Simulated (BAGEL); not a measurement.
**CHF3 (trifluoromethane), step by step**

Aim: a series of 15 runs (B3LYP/6-31G*, RI-MP2/6-31G*) of CHF3. 

The calculation is run with BAGEL 1.2.2.

1 further run of the same task is left out (set aside as unsound or not needed).

**What is known from experiment.**

Trifluoromethane (CHF₃), free molecule: measured properties

The values refer to the CHF₃ molecule in the gas, except for one set of distances and angles taken in the dense fluid. The rotational constant perpendicular to the symmetry axis is 10348.74 MHz, from a compilation of rotational spectroscopy [11]. Reference works give the electric dipole moment as 1.651 D [10], 1.65 D [9] and 5.51 × 10⁻³⁰ C m [8], which are the same value within rounding.

For the geometry, an earlier gas-phase electron diffraction experiment, quoted in a later paper, gave C–F = 1.3284 ± 0.0031 Å, H–C = 1.091 ± 0.014 Å and an F–C–F angle of 108.58 ± 0.44° [6]. A compiled value of that angle is 108.6° [7].

The later paper itself combined neutron and hard X-ray diffraction on the fluid around its critical point, at tens of bar and between about 25 and 60 °C. It found C–F = 1.327 Å and H–C = 1.088 Å, with nonbonded distances of 2.153 Å for F···F and 1.995 Å for H···F [6]. Both bond lengths agree with the electron diffraction results within the uncertainties of the latter. The angles in the fluid, F–C–F = 108.4° and H–C–F = 111.0°, were not refined directly but derived from the maxima of the distance distributions [6]. The H–C–F angle is about half a degree wider than exact threefold symmetry would allow with that F–C–F angle, so the two are better not imposed together on a rigid model.

The compiled first ionisation energy is 13.86 eV [1]. X-ray photoelectron spectroscopy of the free molecule gives core-level binding energies of 299.1 ± 0.2 eV for C 1s, from work of 1970, and 694.1 ± 0.2 eV for F 1s [5]. The mean static polarisability, obtained from the dielectric constant, is 3.97 × 10⁻⁴⁰ C² m² J⁻¹ [8]; it includes the vibrational (atomic) contribution and is therefore larger than a purely electronic polarisability.

Two compiled standard enthalpies of formation of the gas, −697.51 kJ/mol [2] and −695.4 kJ/mol [4], differ by 2.1 kJ/mol. The CF₃ deformation ν₃ is listed at 697 cm⁻¹ [12], an old value but close to the modern one of roughly 700 cm⁻¹.

The remaining values are doubtful. An older compiled heat of formation, −164.5 kcal/mol [3], is some 7 to 9 kJ/mol less negative than the two above. The atomisation enthalpy from the same work, 444.6 kcal/mol [3], is tied to that heat of formation and is therefore likely to be about 2 kcal/mol too small. Zero-point energy, roughly 16 kcal/mol in this molecule, also lowers the atomisation enthalpy relative to a static electronic calculation. The C–F stretching mode ν₂ is listed at 1117 cm⁻¹ [12], an old value well below the modern one of roughly 1140 cm⁻¹, and is a poor reference for a computed frequency.

Sources

[1] a printed reference work, on gas-phase proton affinities and ionisation energies
[2] a printed reference work, on standard thermodynamic data of inorganic and organic substances
[3] a printed reference work, on atomization energies and formation heats of organic molecules
[4] a printed reference work, on standard thermodynamic properties of carbon compounds
[5] a printed reference work, on core-level binding energies of small gas molecules
[6] "The structure of fluid trifluoromethane and methylfluoride" (2000, arXiv:cond-mat/0006157)
[7] a printed reference work, on bond angles and electron pair repulsion in molecules
[8] a printed reference work, on molecular polarisabilities and hyperpolarisabilities of small molecules
[9] a printed reference work, on gas-phase electric dipole moments of small molecules
[10] a printed reference work, on electric dipole moments of small molecules
[11] a printed reference work, on rotational energy levels of symmetric rotor molecules
[12] a printed reference work, on photoelectron spectra of fluoromethanes and halogenated ethane

This is context; the session makes no direct comparison.

### 1 The structure to begin with

The species is CHF3 (5 atoms), meant as a singlet with charge 0. As SMILES, `FC(F)F`. One bond was lengthened or shortened from a relaxed shape.

Bond lengths: F1–C2 1.331 Å, C2–F3 1.132 Å, C2–F4 1.331 Å, C2–H5 1.093 Å. Angles: F1–C2–F3 108.5°, F1–C2–F4 108.5°, F3–C2–F4 108.5°, F1–C2–H5 110.4°, F3–C2–H5 110.4°, F4–C2–H5 110.4°.

### 2 The energy at B3LYP/6-31G(d) (density fitting with svp-jkfit, spherical functions) (run 1)

Input file calc.json:

```json
{ "bagel": [

{
  "title": "molecule",
  "basis": "6-31gs.json",
  "df_basis": "svp-jkfit",
  "angstrom": false,
  "geometry": [
    { "atom": "F", "xyz": [    -0.97224708,    -0.85832305,     1.99280879 ] },
    { "atom": "C", "xyz": [     0.32816795,    -0.12877539,    -0.03367681 ] },
    { "atom": "F", "xyz": [     1.97920466,    -1.46221338,    -0.29757517 ] },
    { "atom": "F", "xyz": [    -1.16862742,    -0.30159084,    -2.04857839 ] },
    { "atom": "H", "xyz": [     0.99877506,     1.80980016,     0.20074372 ] }
  ]
},

{ "title": "ks", "xc_func": "b3lyp" },

{ "title": "print", "file": "orbitals.molden", "orbitals": true }

]}
```

The basis set 6-31G* is read from a file made from the Basis Set Exchange's data (not shown).

The run is started by

```console
$ BAGEL_NUM_THREADS=1 BAGEL calc.json > calc.out
```

Output:

```text
* using 1 threads per process

  ===============================================================
  ===============================================================

  *** Geometry ***

  { "atom" : "F", "xyz" : [     -0.972247,     -0.858323,      1.992809 ] },
  { "atom" : "C", "xyz" : [      0.328168,     -0.128775,     -0.033677 ] },
  { "atom" : "F", "xyz" : [      1.979205,     -1.462213,     -0.297575 ] },
  { "atom" : "F", "xyz" : [     -1.168627,     -0.301591,     -2.048578 ] },
  { "atom" : "H", "xyz" : [      0.998775,      1.809800,      0.200744 ] },

  Number of auxiliary basis functions:      324

  Since a DF basis is specified, we compute 2- and 3-index integrals:
    o Being stored without compression. Storage requirement is 0.009 GB

  Number of basis functions:       58
  Number of electrons      :       34

    * METHOD: MOLECULE                             0.05

  *** Kohn-Sham DFT ***

    * Removing 8414 points whose weight is below 1.00e-10
    * Grid points: 66116

  === Nuclear Repulsion ===
   141.1030244298

       - DIIS with orbital gradients will be used.

  === KS iteration (b3lyp / 6-31gs.json) ===
      0       -316.74038060          0.17396875           0.08
      1       -310.67663654          0.25327988           0.07
      2       -323.87631615          0.17484877           0.06
      3       -337.99825877          0.02635009           0.06
      4       -338.11731274          0.01486723           0.06
      5       -338.16036583          0.00615345           0.06
      6       -338.16625238          0.00312398           0.06
      7       -338.16785476          0.00103856           0.06
      8       -338.16810117          0.00009566           0.06
      9       -338.16810314          0.00001482           0.06
     10       -338.16810318          0.00000473           0.06
     11       -338.16810319          0.00000200           0.06
     12       -338.16810319          0.00000041           0.06
     13       -338.16810319          0.00000023           0.06
     14       -338.16810319          0.00000005           0.06
     15       -338.16810319          0.00000001           0.06
     16       -338.16810319          0.00000000           0.06
    * SCF iteration converged.

    * Permanent dipole moment:
           (   -0.477791,    -0.295402,    -0.017492) a.u.

    * METHOD: KS                                   1.15

    * METHOD: PRINT                                0.00

  ===============================================================
```

Wall time 1.4 s (1 thread of AMD EPYC 9R45 (Zen 5), shared host); peak memory 0.21 GiB.

### 3 Bond 3-2 at 1.331 A: the energy at RI-MP2/6-31G(d) (density fitting with svp-jkfit, spherical functions) (run 2)

Input file mp2.json:

```json
{ "bagel" : [

{
  "title" : "molecule",
  "basis" : "6-31gs.json",
  "df_basis" : "svp-jkfit",
  "geometry" : [
    { "atom" : "F", "xyz" : [ -1.26358994, -0.62302381,  2.03937732 ] },
    { "atom" : "C", "xyz" : [  0.03682509,  0.10652386,  0.01289171 ] },
    { "atom" : "F", "xyz" : [  1.97920466, -1.46221338, -0.29757517 ] },
    { "atom" : "F", "xyz" : [ -1.45997028, -0.06629159, -2.00200987 ] },
    { "atom" : "H", "xyz" : [  0.70743220,  2.04509941,  0.24731224 ] }
  ]
},
{
  "title" : "hf"
},
{
  "title" : "mp2",
  "ncore" : 4
}

]}
```

The basis set 6-31G* is read from a file made from the Basis Set Exchange's data (not shown).

The run is started by

```console
$ BAGEL_NUM_THREADS=1 BAGEL mp2.json > mp2.out
```

Output:

```text
* using 1 threads per process

  ===============================================================
  ===============================================================

  *** Geometry ***

  { "atom" : "F", "xyz" : [     -1.263590,     -0.623024,      2.039377 ] },
  { "atom" : "C", "xyz" : [      0.036825,      0.106524,      0.012892 ] },
  { "atom" : "F", "xyz" : [      1.979205,     -1.462213,     -0.297575 ] },
  { "atom" : "F", "xyz" : [     -1.459970,     -0.066292,     -2.002010 ] },
  { "atom" : "H", "xyz" : [      0.707432,      2.045099,      0.247312 ] },

  Number of auxiliary basis functions:      324

  Since a DF basis is specified, we compute 2- and 3-index integrals:
    o Being stored without compression. Storage requirement is 0.009 GB

  Number of basis functions:       58
  Number of electrons      :       34

    * METHOD: MOLECULE                             0.05

  *** RHF ***

  === Nuclear Repulsion ===
   133.9524030848

      * DIIS with orbital gradients will be used.

  === RHF iteration (6-31gs.json) ===
      0       -336.54367633          0.03173502           0.01
      1       -336.69004445          0.02022306           0.01
      2       -336.76589091          0.00155219           0.01
      3       -336.76695165          0.00024508           0.01
      4       -336.76698397          0.00007076           0.01
      5       -336.76698655          0.00001807           0.01
      6       -336.76698672          0.00000332           0.01
      7       -336.76698673          0.00000074           0.01
      8       -336.76698673          0.00000033           0.01
      9       -336.76698673          0.00000007           0.01
     10       -336.76698673          0.00000001           0.01
     11       -336.76698673          0.00000000           0.01
    * SCF iteration converged.

    * Permanent dipole moment:
           (   -0.223461,    -0.646023,    -0.078153) a.u.

    * METHOD: HF                                   0.13

  *** RHF ***

  === Nuclear Repulsion ===
   133.9524030848

      * DIIS with orbital gradients will be used.

  === RHF iteration (6-31gs.json) ===
      0       -336.76698673          0.00000000           0.01
    * SCF iteration converged.

    * Permanent dipole moment:
           (   -0.223461,    -0.646023,    -0.078153) a.u.

  === DF-MP2 calculation ===

    * freezing 4 orbitals
    * 3-index integral transformation done
    * assembly done

      MP2 correlation energy:   -0.6307235844      0.01

      MP2 total energy:       -337.3977103126

    * METHOD: MP2                                  0.03

  ===============================================================
```

Run time: 0.36 s. Hardware: 1 thread of AMD EPYC 9R45 (Zen 5), shared host; peak memory 0.15 GiB.

Runs 3 to 14 aren't shown in full; the table further down has their settings and results.

### 4 Bond 3-2 at 3.728 A: the energy at B3LYP/6-31G(d) (density fitting with svp-jkfit, spherical functions) (run 15)

Input file input.json:

```json
{ "bagel": [

{
  "title": "molecule",
  "basis": "6-31gs.json",
  "df_basis": "svp-jkfit",
  "geometry": [
    { "atom": "F", "xyz": [ -4.75984216,  2.20068056,  2.59821279 ] },
    { "atom": "C", "xyz": [ -3.45942713,  2.93022823,  0.57172719 ] },
    { "atom": "F", "xyz": [  1.97920466, -1.46221338, -0.29757517 ] },
    { "atom": "F", "xyz": [ -4.95622250,  2.75741277, -1.44317439 ] },
    { "atom": "H", "xyz": [ -2.78882002,  4.86880377,  0.80614772 ] }
  ]
},
{
  "title": "ks",
  "xc_func": "b3lyp"
},
{
  "title": "print",
  "file": "orbitals.molden",
  "orbitals": true
}

]}
```

The basis set 6-31G* is read from a file made from the Basis Set Exchange's data (not shown).

The run is started by

```console
$ BAGEL_NUM_THREADS=1 BAGEL input.json > input.out
```

Output:

```text
* using 1 threads per process

  ===============================================================
  ===============================================================

  *** Geometry ***

  { "atom" : "F", "xyz" : [     -4.759842,      2.200681,      2.598213 ] },
  { "atom" : "C", "xyz" : [     -3.459427,      2.930228,      0.571727 ] },
  { "atom" : "F", "xyz" : [      1.979205,     -1.462213,     -0.297575 ] },
  { "atom" : "F", "xyz" : [     -4.956222,      2.757413,     -1.443174 ] },
  { "atom" : "H", "xyz" : [     -2.788820,      4.868804,      0.806148 ] },

  Number of auxiliary basis functions:      324

  Since a DF basis is specified, we compute 2- and 3-index integrals:
    o Being stored without compression. Storage requirement is 0.009 GB

  Number of basis functions:       58
  Number of electrons      :       34

    * METHOD: MOLECULE                             0.05

  *** Kohn-Sham DFT ***

    * Removing 6105 points whose weight is below 1.00e-10
    * Grid points: 68425

  === Nuclear Repulsion ===
    98.9878664583

       - DIIS with orbital gradients will be used.

  === KS iteration (b3lyp / 6-31gs.json) ===
      0       -311.68884039          0.16414090           0.08
      1       -182.51332190          0.16907674           0.07
      2       -286.65603928          0.19486245           0.06
      3       -301.31139182          0.14486740           0.06
      4       -304.91111009          0.12901511           0.06
      5       -333.62641665          0.11179407           0.06
      6       -319.83356454          0.11012139           0.06
      7       -306.00734311          0.14550039           0.06
      8       -336.54212437          0.04783032           0.06
      9       -337.13345871          0.02245374           0.06
     10       -337.65820397          0.02254886           0.06
     11       -337.67591113          0.02067969           0.06
     12       -337.70022473          0.01902186           0.06
     13       -337.79911873          0.01364431           0.06
     14       -337.09344352          0.02471579           0.06
     15       -337.10048997          0.02434195           0.06
[... 25 lines of this table left out ...]
     41       -337.96515606          0.00000081           0.06
     42       -337.96515606          0.00000015           0.06
     43       -337.96515606          0.00000004           0.06
     44       -337.96515606          0.00000002           0.06
     45       -337.96515606          0.00000001           0.06
     46       -337.96515606          0.00000001           0.06
     47       -337.96515606          0.00000002           0.06
     48       -337.96515606          0.00000001           0.06
    * SCF iteration converged.

    * Permanent dipole moment:
           (    1.673935,    -1.862427,    -0.337892) a.u.

    * METHOD: KS                                   3.00

    * METHOD: PRINT                                0.00

  ===============================================================
```

Wall time 3.3 s (1 thread of AMD EPYC 9R45 (Zen 5), shared host); peak memory 0.21 GiB.

### 5 All runs side by side

```csv
run,level,frozen core orbitals,partner,energy (Eh),dipole moment (D),HOMO energy (eV),LUMO energy (eV),wall time
1,"B3LYP/6-31G* (density fitting with svp-jkfit, spherical functions)",–,bond 3-2 at 1.132 A,-338.168103,1.43,-10.16,3.54,1.4 s
2,"RI-MP2/6-31G* (density fitting with svp-jkfit, spherical functions)",4,bond 3-2 at 1.331 A,-337.397710,–,–,–,0.36 s
3,"B3LYP/6-31G* (density fitting with svp-jkfit, spherical functions)",–,bond 3-2 at 1.331 A,-338.222160,1.39,-10.55,3.24,1.3 s
4,"RI-MP2/6-31G* (density fitting with svp-jkfit, spherical functions)",4,bond 3-2 at 1.531 A,-337.379977,–,–,–,0.38 s
5,"B3LYP/6-31G* (density fitting with svp-jkfit, spherical functions)",–,bond 3-2 at 1.531 A,-338.204545,1.83,-10.45,1.44,1.4 s
6,"RI-MP2/6-31G* (density fitting with svp-jkfit, spherical functions)",4,bond 3-2 at 1.797 A,-337.327655,–,–,–,0.4 s
7,"B3LYP/6-31G* (density fitting with svp-jkfit, spherical functions)",–,bond 3-2 at 1.797 A,-338.155078,2.67,-9.45,-1.56,1.6 s
8,"RI-MP2/6-31G* (density fitting with svp-jkfit, spherical functions)",4,bond 3-2 at 2.130 A,-337.263091,–,–,–,0.4 s
9,"B3LYP/6-31G* (density fitting with svp-jkfit, spherical functions)",–,bond 3-2 at 2.130 A,-338.094914,3.68,-8.49,-3.59,1.6 s
10,"RI-MP2/6-31G* (density fitting with svp-jkfit, spherical functions)",4,bond 3-2 at 2.530 A,-337.204856,–,–,–,0.4 s
11,"B3LYP/6-31G* (density fitting with svp-jkfit, spherical functions)",–,bond 3-2 at 2.530 A,-338.040716,4.64,-7.89,-4.84,1.7 s
12,"RI-MP2/6-31G* (density fitting with svp-jkfit, spherical functions)",4,bond 3-2 at 3.062 A,-337.160786,–,–,–,0.44 s
13,"B3LYP/6-31G* (density fitting with svp-jkfit, spherical functions)",–,bond 3-2 at 3.062 A,-337.994634,5.54,-7.55,-5.63,2.4 s
14,"RI-MP2/6-31G* (density fitting with svp-jkfit, spherical functions)",4,bond 3-2 at 3.728 A,-337.152702,–,–,–,0.46 s
15,"B3LYP/6-31G* (density fitting with svp-jkfit, spherical functions)",–,bond 3-2 at 3.728 A,-337.965156,6.42,-7.13,-6.03,3.3 s
```

### 6 Outcome

```
                                  quantity          value
 bond 3-2 at 3.728 A, run 15: total energy  -337.96516 Eh
bond 3-2 at 3.728 A, run 15: dipole moment         6.42 D
  bond 3-2 at 3.728 A, run 15: HOMO energy       -7.13 eV
  bond 3-2 at 3.728 A, run 15: LUMO energy       -6.03 eV
bond 3-2 at 3.728 A, run 15: HOMO–LUMO gap        1.10 eV
```

What this shows: In runs 10, 11, 12, 13, 14, 15 a closed-shell determinant meets a far-stretched bond, which it describes badly. All runs together took 17 s, the longest 3.3 s.
